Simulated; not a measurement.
# Te2W under changes of volume

One of the cells (25.750 Å³/atom); the others are scaled copies at fixed shape and fractional positions:

```xyz
12
Lattice="3.4960 0.0000 0.0000 0.0000 6.2820 0.0000 0.0000 0.0000 14.0700" Properties=species:S:1:pos:R:3 pbc="T T T"
W     0.0000    5.6569    7.0350
W     1.7480    0.6251    0.0000
W     1.7480    3.4011    7.2446
W     0.0000    2.8809    0.2096
Te    1.7480    5.0269    5.0652
Te    0.0000    1.2551   12.1002
Te    0.0000    5.3504    1.5575
Te    1.7480    0.9316    8.5925
Te    1.7480    2.2358    2.1823
Te    0.0000    4.0462    9.2173
Te    0.0000    1.8475    5.6772
Te    1.7480    4.4345   12.7122
```

| Property | Result |
| --- | --- |
| Program | unnamed code |
| Functional | PBE |
| Potentials or basis | all-electron LAPW, scalar-relativistic |
| Cutoff | 283 eV (chosen from the basis error) |
| Basis error allowed | 0.001 eV/atom |
| k mesh | 8 × 5 × 2 |
| Occupations | fermi-dirac, width 0.05 eV |
| Spin | no spin polarisation |

```tsv
volume (Å³/atom)	energy over the lowest point (meV/atom)	pressure (GPa)	largest force (eV/Å)
24.205	?	?	?
24.720	36.57	7.5	0.938
25.235	16.67	4.9	0.565
25.750	4.76	2.6	0.221
26.265	0.00	0.4	0.225
26.780	1.67	-1.4	0.424
27.295	9.11	-3.1	0.693
```

Problem. What does the run at 24.205 Å³/atom give?

Solution. Energy over the lowest point 65.34 meV/atom; pressure 10.4 GPa; largest force 1.342 eV/Å.

Worked out: A Birch-Murnaghan fit of order 3 (a polynomial in V^(-2/3)) to the other rows has its minimum at 26.38 Å³/atom with B0 = V·E''(V) = 100 GPa and B' = 4.5 at fixed shape and positions, which overstates the stiffness. It gives 65.37 meV/atom at 24.205 Å³/atom, against the run's 65.34, and -dE/dV = 10.4 GPa, against 10.4.

Energies are extrapolated to zero smearing.

Caveats: this functional lacks dispersion, which binds the layers, so the pressure and a relaxed spacing across them are unreliable (some runs); forces of over 1 eV/Å show positions far from the minimum, so gaps and moduli don't describe the material at rest (some runs).

The runs don't all hold the same shells in valence.

Timing: 7 timed runs behind this (PBE single point; inputs of 12 atoms) took 4.5 to 5.7 min of wall time each (median 5.2 min), on 8 threads of Arm Neoverse V1. Launch command: `dft run input.yaml --threads 8 --pin off --max-ram 20480MiB --backend cpu --events-out ev --progress --plain --runs-dir out`. The hosts were shared with other jobs. The program was a development build.
